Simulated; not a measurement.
# LiVO2 (P1): convergence with k mesh

Aim: find how far k mesh must go before the results for LiVO2 settle, at r2SCAN. This setting moves, with any that are tied to it; all else stays.

All numbers are computed with an electronic-structure code; they aren't measurements. Logs are shortened: lines on timing, memory, paths and dates and some standing lists are left out, and cuts for length are marked.

### 1 The cell of the first run

The typed cell holds 4 atoms: a = 3.030 Å, b = 3.030 Å, c = 3.918 Å, α = 90.00°, β = 90.00°, γ = 90.00°.

The cell comes from a database or a generator and needn't be the stable form of this composition.

The cell isn't the ideal one: atoms moved at random, drawn with an rms of 0.05 Å.

### 2 With k mesh 3 × 3 × 2

input.yaml

```yaml
crystal:
  lattice:
    - [3.029525, 0.0, 0.0]
    - [0.0, 3.029525, 0.0]
    - [0.0, 0.0, 3.917998]
  atoms:
    - { symbol: V, position: [0.503511, 0.51219, 0.497003], spin: 2.0 }
    - { symbol: O, position: [0.488458, 0.491351, 0.005272] }
    - { symbol: O, position: [-0.011638, 0.00089, 0.494606] }
    - { symbol: Li, position: [0.000645, -0.002068, 0.008296] }
hamiltonian:
  xc: r2scan
  pseudopotentials: { kind: paw, level: accurate }
magnetization:
  spin_polarized: true
kpoints:
  mp_grid: { grid: [3, 3, 2] }
scf:
  occupations: { method: cold, width: 0.1 }
output:
  forces: true
  stress: true
  eigenvalues: true
```

Potentials or basis: built-in PAW earlier set.

The run is started by

```console
dft run input.yaml --threads 2 --pin off --max-ram 5632MiB --backend cpu --events-out ev --progress --plain --runs-dir out
```

Wall time 17 s (2 threads of Arm Neoverse V2, shared host); peak memory 0.66 GiB.

What came out:

```
Free energy            : -4263.9791 eV
Pressure               : -9.3 GPa
Largest force          : 0.471 eV/Å
Band gap on the k mesh : none (metal or under the smearing width)
Net moment             : 2.00 μB per cell
Absolute moment        : 2.30 μB per cell
Site moments           : V +1.55; O -0.13, +0.06; Li -0.00 μB
```

### 3 With k mesh 3 × 3 × 3

Changes to input.yaml since step 2:

```diff
@@ -16,3 +16,3 @@
 kpoints:
-  mp_grid: { grid: [3, 3, 2] }
+  mp_grid: { grid: [3, 3, 3] }
 scf:
```

Potentials or basis: built-in PAW earlier set.

The run is started by

```console
dft run input.yaml --threads 2 --pin off --max-ram 5632MiB --backend cpu --events-out ev --progress --plain --runs-dir out
```

Wall time 28 s (2 threads of Arm Neoverse V2, shared host); peak memory 0.69 GiB.

What came out:

```yaml
Free_energy: -4263.9014 eV
Pressure: -9.1 GPa
Largest_force: 0.477 eV/Å
Band_gap_on_the_k_mesh: none (metal or under the smearing width)
Net_moment: 2.00 μB per cell
Absolute_moment: 2.17 μB per cell
Site_moments: V +1.53; O -0.08, +0.04; Li -0.00 μB
```

### 4 With k mesh 4 × 4 × 3

Changes to input.yaml since step 3:

```diff
@@ -16,3 +16,3 @@
 kpoints:
-  mp_grid: { grid: [3, 3, 3] }
+  mp_grid: { grid: [4, 4, 3] }
 scf:
```

The run is started by

```console
dft run input.yaml --threads 2 --pin off --max-ram 5632MiB --backend cpu --events-out ev --progress --plain --runs-dir out
```

It took 2.2 min on 2 threads of Arm Neoverse V2, shared host; peak memory 0.72 GiB.

Results:

```
Free energy            : -4263.9222 eV
Pressure               : -9.0 GPa
Largest force          : 0.457 eV/Å
Band gap on the k mesh : none (metal or under the smearing width)
Net moment             : 2.00 μB per cell
Absolute moment        : 2.18 μB per cell
Site moments           : V +1.53; O -0.08, +0.05; Li -0.00 μB
```

### 5 With k mesh 5 × 5 × 4

Changes to input.yaml since step 4:

```diff
@@ -16,3 +16,3 @@
 kpoints:
-  mp_grid: { grid: [4, 4, 3] }
+  mp_grid: { grid: [5, 5, 4] }
 scf:
```

The run is started by

```console
dft run input.yaml --threads 2 --pin off --max-ram 5632MiB --backend cpu --events-out ev --progress --plain --runs-dir out
```

It took 72 s on 2 threads of Arm Neoverse V2, shared host; peak memory 0.74 GiB.

What came out:

```
Free energy            : -4263.9491 eV
Pressure               : -9.3 GPa
Largest force          : 0.458 eV/Å
Band gap on the k mesh : none (metal or under the smearing width)
Net moment             : 2.00 μB per cell
Absolute moment        : 2.16 μB per cell
Site moments           : V +1.53; O -0.07, +0.04; Li -0.00 μB
```

### 6 With k mesh 6 × 6 × 5

Changes to input.yaml since step 5:

```diff
@@ -16,3 +16,3 @@
 kpoints:
-  mp_grid: { grid: [5, 5, 4] }
+  mp_grid: { grid: [6, 6, 5] }
 scf:
```

Potentials or basis: built-in PAW earlier set.

The run is started by

```console
dft run input.yaml --threads 2 --pin off --max-ram 5632MiB --backend cpu --events-out ev --progress --plain --runs-dir out
```

Run time: 80 s. Hardware: 2 threads of Arm Neoverse V2, shared host; peak memory 0.83 GiB.

It converged, with:

```yaml
Free_energy: -4263.9740 eV
Pressure: -9.4 GPa
Largest_force: 0.478 eV/Å
Band_gap_on_the_k_mesh: none (metal or under the smearing width)
Net_moment: 2.00 μB per cell
Absolute_moment: 2.18 μB per cell
Site_moments: V +1.53; O -0.08, +0.04; Li -0.00 μB
```

### 7 With k mesh 8 × 8 × 6

Changes to input.yaml since step 6:

```diff
@@ -16,3 +16,3 @@
 kpoints:
-  mp_grid: { grid: [6, 6, 5] }
+  mp_grid: { grid: [8, 8, 6] }
 scf:
```

The run is started by

```console
dft run input.yaml --threads 2 --pin off --max-ram 5632MiB --backend cpu --events-out ev --progress --plain --runs-dir out
```

It took 1.7 min on 2 threads of Arm Neoverse V2, shared host; peak memory 1.1 GiB.

The run converged. Its results:

```yaml
Free_energy: -4263.9795 eV
Pressure: -9.4 GPa
Largest_force: 0.502 eV/Å
Band_gap_on_the_k_mesh: none (metal or under the smearing width)
Net_moment: 2.00 μB per cell
Absolute_moment: 2.20 μB per cell
Site_moments: V +1.54; O -0.09, +0.05; Li -0.00 μB
```

### 8 With k mesh 10 × 10 × 8

Changes to input.yaml since step 7:

```diff
@@ -16,3 +16,3 @@
 kpoints:
-  mp_grid: { grid: [8, 8, 6] }
+  mp_grid: { grid: [10, 10, 8] }
 scf:
```

The run is started by

```console
dft run input.yaml --threads 2 --pin off --max-ram 5632MiB --backend cpu --events-out ev --progress --plain --runs-dir out
```

Run time: 3.3 min. Hardware: 2 threads of Arm Neoverse V2, shared host; peak memory 1.8 GiB.

It converged, with:

```
Free energy            : -4263.9781 eV
Pressure               : -9.4 GPa
Largest force          : 0.495 eV/Å
Band gap on the k mesh : none (metal or under the smearing width)
Net moment             : 2.00 μB per cell
Absolute moment        : 2.20 μB per cell
Site moments           : V +1.53; O -0.09, +0.05; Li -0.00 μB
```

### 9 With k mesh 12 × 12 × 9

Changes to input.yaml since step 8:

```diff
@@ -16,3 +16,3 @@
 kpoints:
-  mp_grid: { grid: [10, 10, 8] }
+  mp_grid: { grid: [12, 12, 9] }
 scf:
```

Potentials or basis: built-in PAW earlier set.

The run is started by

```console
dft run input.yaml --threads 2 --pin off --max-ram 5632MiB --backend cpu --events-out ev --progress --plain --runs-dir out
```

The log of the run:

```text
Warning: RAYON_NUM_THREADS=2 ignored (pool sized by the plan → 2); use --threads N
Li: no accurate dataset and no `high` cutoffs over those recommended for this run, though `hamiltonian.pseudopotentials.level` is `accurate`: for each of these the run reads a file's first dataset; to run at a higher cutoff, type a higher `basis.ecutwfc`
Engine: dft, aarch64-unknown-linux-gnu
Pseudopotentials: kind: paw, level: accurate
Pseudopotential: V, paw, valence charge 13, recommended cutoff 930 eV (high), V.paw
Pseudopotential: O, paw, valence charge 6, recommended cutoff 900 eV (normal), O.paw#accurate
Pseudopotential: Li, paw, valence charge 3, recommended cutoff 780 eV (meta_gga), Li.paw
Functional definition: r2SCAN
  parameter k0 = 0.174
  parameter k1 = 0.065
  parameter a1 = 4.9479
  exchange = r2scan_x(k0 = k0, k1 = k1, a1 = a1)
  correlation = r2scan_c
Crystal: 4 atoms, lattice volume = 35.959 Å³
Basis set: ecut = 930 eV, 2339 PW (Γ), exchange–correlation on 160×160×192 points (64 copies of the dense FFT grid, shifted against one another)
Bands: 19, of which v1, the nominal top of the filled ones, is band 14 counted from 1 (13 counted from 0)
Symmetry: 1 space group operations
Space group: P1 (ITA 1), of the structure as read, at distance tolerance 3.3e-5 Å
Magnetic group: BNS 1.1 (UNI 1), of the structure as read, at distance tolerance 3.3e-5 Å
k-points: 650 of 1296 (time reversal used)
Non-local potential: V, projectors of the file, l = 0: 2, l = 1: 2, l = 2: 2, l = 3: 1
Non-local potential: O, projectors of the file, l = 0: 2, l = 1: 2, l = 2: 2, l = 3: 1
Non-local potential: Li, projectors of the file, l = 0: 2, l = 1: 1, l = 2: 2
PAW form: soft (Blöchl's): semilocal exchange-correlation on the pseudo side does not see the compensation charge
PAW frozen core: V, regenerated for the run's functional (the file was generated under x = pbe(κ = 0.804, μ = 0.2195149727645171), c = pbe(β = 0.06672455060314922))
PAW frozen core: O, as the file was generated: its core relaxes under this functional
PAW one-centre angular grid: V, 590 points (default); XC on 160 Gauss nodes
PAW one-centre angular grid: O, 302 points (default); XC on 160 Gauss nodes
[... 30 lines left out ...]
Free energy (F): -4263.976044 eV
Harris-Foulkes:  -4263.976044 eV  (|F-HF|=1.37e-7)
Internal energy: -4263.975667 eV  (E = F + TS)
E sigma→0 (E₀):  -4263.975918 eV
Entropy (-TS):   -0.000377 eV (-0.094 meV/atom)
Fermi energy:    10.674254 eV
Step filling:    the computed levels leave a gap of 0.0000 eV = 0.0 smearing widths at the electron count; against every level under it full and every level over it empty, smearing changes F+E_penalty+E_count by -0.292 meV and its σ→0 estimate by -0.166 meV
--- Per-component energies (eV) ---
  E_band       = -309.631589
  E_kinetic    = 1181.029630
  E_local      = -2638.246067  (includes V_loc(G=0)·N_el)
  E_nonlocal   = 359.991359
  E_hartree    = 744.345036
  E_xc         = -406.415275
  E_vxc        = -570.048208  (∫ρ·V_xc dr)
  E_paw        = -1353.051425  (= ΣΔE_a, less E_core_relax)
  E_vpaw       = -167.618596  (= ΣTr[D̂ρ^β], less what the cores' own moments, if any, meet on the grid)
  E_core_relax = -0.017272  (the energy of the cores' relaxation)
  E_aug_tail   = 0.000057  (compensation charges beyond the density's cutoff)
  E_vtau       = 36.570409  (kinetic-family band-sum trace: ∫τ·v_τ [+ j·A + Jᵃ·Aᵃ] dr)
  E_ewald      = -2151.346270
  E_core_change = -0.265440  (= ΣΔE_core)
  E_smearing   = -0.000377  (= −TS)
  E_closure    = -0.000000  (closes the sum)
  Σ components = -4263.976044   (vs F -4263.976044, Δ=0.00e0)
--- Forces (eV/Å), atoms counted from 1 ---
  atom   1  V     -0.23034512    -0.32440463     0.24851143
  atom   2  O      0.18294188     0.32531323    -0.31947601
  atom   3  O      0.07364593    -0.05054410     0.36815946
  atom   4  Li    -0.02608146     0.04978191    -0.29690959
  max |Σ_I F_I| component: 2.85e-4 eV/Å
--- Stress (GPa, compression-positive) ---
       -7.908318       0.333522      -0.011166
        0.333531      -8.000721      -0.060311
       -0.011179      -0.060321     -12.340210
  P = ⅓ Tr σ = -9.4164 GPa (-94.164 kbar)
--- Band table (eV; the first three rows and the last of 1300) ---
  k-point 0 ↑: bands = ["-57.7226", "-35.5743", "-30.4850", "-30.3818", "-30.3796", "-10.3669", "-8.9963", "4.3671", "6.0766", "6.1457", "7.5807", "7.6634", "7.9598", "8.0082", "9.9024", "9.9770", "11.5922", "11.6958", "15.5815"]
  k-point 1 ↑: bands = ["-57.7226", "-35.5743", "-30.4883", "-30.3817", "-30.3795", "-10.3396", "-8.9831", "4.3555", "6.0933", "6.1611", "7.2948", "7.5686", "7.8021", "7.8304", "10.1480", "10.1770", "11.5963", "11.8927", "15.9065"]
  k-point 2 ↑: bands = ["-57.7224", "-35.5742", "-30.4965", "-30.3814", "-30.3791", "-10.2740", "-8.9433", "4.2919", "6.1450", "6.2084", "6.6387", "7.3423", "7.4111", "7.6614", "10.6367", "10.6522", "11.6002", "12.2271", "16.7543"]
  k-point 649 ↓: bands = ["-55.3052", "-35.5584", "-28.3646", "-27.9412", "-27.9311", "-9.6050", "-8.4843", "4.6316", "4.7965", "4.8077", "5.2958", "5.3164", "6.5699", "13.2079", "13.3000", "13.3118", "14.5898", "15.0513", "22.3963"]
```

It took 5.3 min on 2 threads of Arm Neoverse V2, shared host; peak memory 2.5 GiB.

What came out:

```yaml
Free_energy: -4263.9760 eV
Pressure: -9.4 GPa
Largest_force: 0.491 eV/Å
Band_gap_on_the_k_mesh: none (metal or under the smearing width)
Net_moment: 2.00 μB per cell
Absolute_moment: 2.19 μB per cell
Site_moments: V +1.53; O -0.09, +0.05; Li -0.00 μB
```

### 10 With k mesh 14 × 14 × 11

Changes to input.yaml since step 9:

```diff
@@ -16,3 +16,3 @@
 kpoints:
-  mp_grid: { grid: [12, 12, 9] }
+  mp_grid: { grid: [14, 14, 11] }
 scf:
```

The run is started by

```console
dft run input.yaml --threads 2 --pin off --max-ram 5632MiB --backend cpu --events-out ev --progress --plain --runs-dir out
```

Run time: 7.4 min. Hardware: 2 threads of Arm Neoverse V2, shared host.

The calculation hadn't finished when its time ran out.

### 11 Result

```csv
k mesh,"energy less the tightest run, at zero smearing (meV/atom)",pressure (GPa),largest force (eV/Å),absolute moment (μB),SCF cycles,CPU time (s),peak memory (GiB)
3 × 3 × 2,-0.95,-9.31,0.471,2.30,13,33,0.66
3 × 3 × 3,18.38,-9.12,0.477,2.17,20,56,0.69
4 × 4 × 3,13.29,-9.05,0.457,2.18,32,260,0.72
5 × 5 × 4,6.88,-9.32,0.458,2.16,24,140,0.74
6 × 6 × 5,0.57,-9.43,0.478,2.18,17,160,0.83
8 × 8 × 6,-0.86,-9.36,0.502,2.20,12,200,1.1
10 × 10 × 8,-0.55,-9.43,0.495,2.20,12,390,1.8
12 × 12 × 9,0.00,-9.42,0.491,2.19,12,620,2.5
14 × 14 × 11,timed out after 440 s,-,-,-,-,-,-
```

Against the tightest run, the energy stays within 1 meV/atom from 6 × 6 × 5 on; the pressure stays within 0.1 GPa from 5 × 5 × 4 on; the largest force stays within 0.005 eV/Å from 10 × 10 × 8 on; the absolute moment stays within 0.02 μB from 6 × 6 × 5 on. Meshes of other sizes hit other points, so gaps and Fermi surfaces needn't settle smoothly. The tightest run that finished is the yardstick and may itself not be fully converged.

Caveats: the magnetic or orbital state may not be the lowest; semilocal functionals often make such compounds metallic where correlation or magnetic order opens a gap, which also shifts bond lengths; the PAW data sets come from PBE, with cores solved anew for the run's functional, which leaves a small shift of forces and pressure.
